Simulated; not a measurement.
Runs of the program on SiNi. Symmetry: Pmmn, No. 59, orthorhombic system. Conventional cell: a = 2.943 Å, b = 3.280 Å, c = 4.677 Å, α = 90.00°, β = 90.00°, γ = 90.00°. Ni (site symmetry mm2) has 6 Si at 2.34 to 2.37 Å and 4 Ni at 2.65 Å as nearest neighbours. Si (site symmetry mm2) has 6 Ni at 2.34 to 2.37 Å and 4 Si at 2.65 Å as nearest neighbours. The cell is a database's computed one.

```csv
task,level,cell,cutoff (eV),basis error allowed,gap on the mesh (eV),pressure (GPa),moment (μB),largest force (eV/Å)
single point,PBEsol,as given,295,0.001 eV/atom,none,0.2,0.00,0.09
band structure,LDA,as given,271,0.002 eV/atom,-,-5.0,0.00,(a)
single point,PBEsol,"atoms moved at random, drawn with an rms of 0.05 Å",303,0.001 eV/atom,none,0.3,0.00,0.55
band structure,r2SCAN,as given,270,0.002 eV/atom,-,0.4,0.00,0.04
band structure,PBEsol,as given,270,0.002 eV/atom,-,0.2,0.00,0.09
```

Alike in all rows: potentials or basis all-electron LAPW, scalar-relativistic; spin collinear, ferromagnetic start; k mesh 9 × 8 × 6; smearing fermi-dirac 0.05 eV.

**Question.** Estimate the missing entries.

**Answer.** (a) 0.25.

Caveats: the starting moments weren't kept.

A gap of «none» marks a metal or a gap under the smearing width.

Time and hardware: 5 timed runs behind this (inputs of 4 atoms) took 25 s to 1.9 min of wall time each (median 33 s), on 4 threads of Intel Xeon Platinum 8375C (Ice Lake) or Intel Xeon Platinum 8488C (Sapphire Rapids). The hosts were shared, so the times are rough. The program was a development build.
